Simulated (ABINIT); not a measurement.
GeSe2:

```
Se Ge
1.0
    -2.96832    2.96832    4.78565
     2.96832   -2.96832    4.78565
     2.96832    2.96832   -4.78565
Se Ge
4 2
Direct
  0.11296 0.12500 0.48796
  0.87500 0.36296 0.98796
  0.37500 0.88704 0.01204
  0.63704 0.62500 0.51204
  0.00000 0.00000 0.00000
  0.75000 0.25000 0.50000
```

The cell comes from a database or a generator and needn't be the stable form of this composition.

Base run:

- Program: ABINIT 10.8.3 (patched build)
- Functional: LDA
- Potentials or basis: JTH PAW LDA v2.0
- Cutoff: 599 eV
- k mesh: 6 × 6 × 6
- Occupations: fermi-dirac, width 0.05 eV
- Spin: no spin polarisation

Its results: band gap on the k mesh 1.51 eV, indirect (least direct gap 1.59 eV); pressure -1.9 GPa.

Q: The run is repeated on the same cell with these changes: functional from LDA to PBEsol; potentials or basis from JTH PAW LDA v2.0 to JTH PAW PBE v2.0. What comes out?

A: Band gap on the k mesh 1.59 eV, indirect (least direct gap 1.72 eV); pressure -0.3 GPa.

Caveats: the atomic spheres overlap; the PAW data sets were made with another functional, which shifts forces and pressure a little (some runs).

Wall time of the runs with 6 atoms in the input: LDA band structure, 22 min; PBEsol band structure, 23 min. They ran on one thread of Arm Neoverse V1. Launch command: `abinit run.abi > log 2>&1`. Each time covers all that its run computed. The hosts were shared with other jobs.
